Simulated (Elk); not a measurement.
## Core levels of AgSbTe2

```xyz
4
Lattice="4.3490 0.0000 0.0000 0.0000 4.3490 0.0000 0.0000 0.0000 6.0608" Properties=species:S:1:pos:R:3 pbc="T T T"
Ag    2.1745    2.1745    0.0000
Sb    0.0000    0.0000    3.0304
Te    2.1745    2.1745    3.0304
Te    0.0000    0.0000    0.0000
```

Atoms are numbered in the order listed.

Structure from Materials Project entry mp-12359 (possibly hypothetical), not relaxed further.

Computed with DFT, PBE, all-electron APW+lo, Dirac cores, scalar-relativistic bands in Elk 11.2.3 with local patches.

Settings: a Γ-centred 8×8×6 k mesh, Fermi–Dirac smearing of 0.0544 eV, R·Kmax = 8 on the mean sphere radius, lmax = 10, no spin polarisation; no run of a second program bears this one out, and levels, gaps and moments can depend on Elk's basis and start.

Levels are Kohn–Sham eigenvalues in eV below the Fermi level. Cores are solved by the Dirac equation on point nuclei, without Breit or QED terms; the bands are scalar-relativistic. These are initial-state values: measured binding energies are usually larger (except deep s levels of the heaviest atoms), while splittings and shifts carry over better.

Ag1 (sphere radius 2.60 bohr, 45.81 e inside): 1s 25312.7, 2s 3723.1, 2p1/2 3459.6, 2p3/2 3284.2, 3s 679.73, 3p1/2 574.90, 3p3/2 543.95, 3d3/2 358.44, 3d5/2 352.20
Sb2 (sphere radius 2.60 bohr, 48.88 e inside): 1s 30281.2, 2s 4603.0, 2p1/2 4305.9, 2p3/2 4054.1, 3s 899.14, 3p1/2 777.73, 3p3/2 731.26, 3d3/2 516.96, 3d5/2 507.30, 4s 144.56, 4p1/2 103.51, 4p3/2 94.93
Te3 (sphere radius 2.60 bohr, 49.91 e inside): 1s 31602.6, 2s 4840.9, 2p1/2 4535.1, 2p3/2 4260.6, 3s 959.75, 3p1/2 834.06, 3p3/2 782.90, 3d3/2 561.29, 3d5/2 550.59, 4s 159.67, 4p1/2 116.49, 4p3/2 106.78
Te4 (sphere radius 2.60 bohr, 49.90 e inside): 1s 31602.1, 2s 4840.4, 2p1/2 4534.6, 2p3/2 4260.1, 3s 959.27, 3p1/2 833.59, 3p3/2 782.43, 3d3/2 560.82, 3d5/2 550.12, 4s 159.20, 4p1/2 116.01, 4p3/2 106.30

**Question.** What are the spin–orbit splittings of the core shells of Te3?

**Answer.** 2p 274.5 eV, 3p 51.2 eV, 3d 10.7 eV, 4p 9.7 eV.

The Elk run behind this (4 atoms in its input) took 3.3 min of wall time on one thread (processor not recorded).
